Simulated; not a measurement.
Computed with DFT PBE, scalar-relativistic, plane waves, PAW. All cells share a 420 eV cutoff and Γ-centred k meshes spaced at most about 0.3 Å⁻¹ (about 0.25 or finer for metals, 2π included). No spin polarisation.

Temperature and zero-point effects are left out.

Two relaxed structures of HgTe:

A.

```
Hg Te
1.0
     4.69845    0.00000    0.00000
    -2.34923    4.06898    0.00000
     0.00000    0.00000    7.71288
Hg Te
2 2
Cartesian
  0.0000 2.7127 0.0008
  2.3492 1.3563 3.8572
  0.0000 2.7127 2.8915
  2.3492 1.3563 6.7480
```

B.

```
Hg Te
1.0
     0.00000    3.32620    3.32620
     3.32620    0.00000    3.32620
     3.32620    3.32620    0.00000
Hg Te
1 1
Direct
  0.00000 0.00000 0.00000
  0.75000 0.75000 0.75000
```

Problem. Which form is favoured at zero pressure, and by what margin per atom?

Solution. B is lower, by 8 meV/atom. A has the wurtzite type, space group P6_3mc (No. 186), 36.9 Å³/atom and no gap on its mesh; B has the zinc blende type, space group F-43m (No. 216), 36.8 Å³/atom and no gap. In A, Hg has 4 Te at 2.88–2.89 Å; around Te lie 4 Hg at 2.88–2.89 Å. In B, Hg is surrounded by 4 Te at 2.88 Å; Te has 4 Hg at 2.88 Å. Origin: A, invented; B, reached from a cell as deposited in COD, among other starts.

The k mesh leaves some 4 meV/atom of noise in the energy of each metallic cell. Spin–orbit coupling, which can matter for Hg and Te, is left out. Cells relaxed within their symmetry can be saddle points.
